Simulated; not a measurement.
Here is a calculation.

The input input.yaml:

```yaml
crystal:
  lattice:
    - [3.855, 0.0, 0.0]
    - [0.0, 3.855, 0.0]
    - [0.0, 0.0, 3.855]
  atoms:
    - { symbol: I, position: [0.5, 0.5, 0.5] }
    - { symbol: Ag, position: [0.0, 0.0, 0.0] }
kpoints:
  mp_grid: { grid: [7, 7, 7] }
scf:
  occupations: { method: gaussian, width: 0.05 }
hamiltonian:
  xc: rpbe
  pseudopotentials: { kind: all_electron, lapw: { basis_error: 0.001 } }
output:
  forces: true
  stress: true
  eigenvalues: true
```

Potentials or basis: all-electron LAPW, scalar-relativistic.

Command:

```bash
$ dft run input.yaml --threads 1 --pin off --max-ram 3072MiB --backend cpu --events-out ev --progress --plain --runs-dir out
```

Problem. Predict the pressure.

Solution. 2.2 GPa.

Problem. What does it give for the band gap on the k mesh?

Solution. 0.16 eV, indirect (least direct gap 1.05 eV).

Caveat: spin-orbit coupling is left out, which moves the levels of the heavy elements; an odd mesh through Γ misses points on the zone boundary, where band edges often lie.

Time and hardware: the RPBE single point behind this (2 atoms in its input) took 5.6 s on one thread of Arm Neoverse V2, with a peak memory of 0.27 GiB. The host was shared, so the time is rough. The program was a development build.
